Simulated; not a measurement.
Runs of the program on LaF3. Symmetry: Fm-3m, No. 225, cubic system. Conventional cell: a = 5.863 Å, b = 5.863 Å, c = 5.863 Å, α = 90.00°, β = 90.00°, γ = 90.00°. La (site symmetry m-3m) has 8 F at 2.54 Å as nearest neighbours. F (site symmetry -43m) is surrounded by 4 La at 2.54 Å and 4 F at 2.54 Å. Around F (site symmetry m-3m) lie 8 F at 2.54 Å. Measurements of this composition are mostly on another form, of space group No. 165.

```tsv
task	level	spin	cell	k mesh	smearing	gap on the mesh (eV)	pressure (GPa)
single point	RPBE	off	as given	8 × 8 × 8	gaussian 0.02 eV	4.87	5.1
single point	RPBE	off	as given	8 × 8 × 8	gaussian 0.05 eV	4.87	5.1
relaxation of cell and atoms	BLYP	off	relaxed	8 × 8 × 8	gaussian 0.1 eV	4.70	0.0
single point	RPBE+D4	SOC, no magnetisation	atoms moved at random, drawn with an rms of 0.05 Å	6 × 6 × 6	gaussian 0.1 eV	(a)	1.6
```

Alike in all rows: potentials or basis built-in PAW; cutoff (eV) 420.

**Question.** Estimate the missing entries.

**Answer.** (a) 4.80.

Caveats: the PAW data sets come from PBE, with cores solved anew for the run's functional, which leaves a small shift of forces and pressure; spin-orbit coupling is left out, which moves the levels of the heavy elements (some runs); the plane-wave basis is chosen anew once the cell has moved, so the energies of steps on either side of that aren't comparable (some runs).

A k mesh can miss the band edges, and rows without SOC leave out spin-orbit coupling on La.

Wall times with 4 atoms in the input: RPBE single point (2 runs), 0.8 to 0.96 s each; BLYP cell relaxation, 4.5 s; RPBE+D4 single point with spin-orbit coupling, 22 s. They ran on 2 threads of AMD EPYC 7R13 (Zen 3). Launch command: `dft run input.yaml --threads 2 --pin off --max-ram 5632MiB --backend cpu --events-out ev --progress --plain --runs-dir out`. This isn't a like-for-like benchmark. The hosts were shared, and the program was a development build.
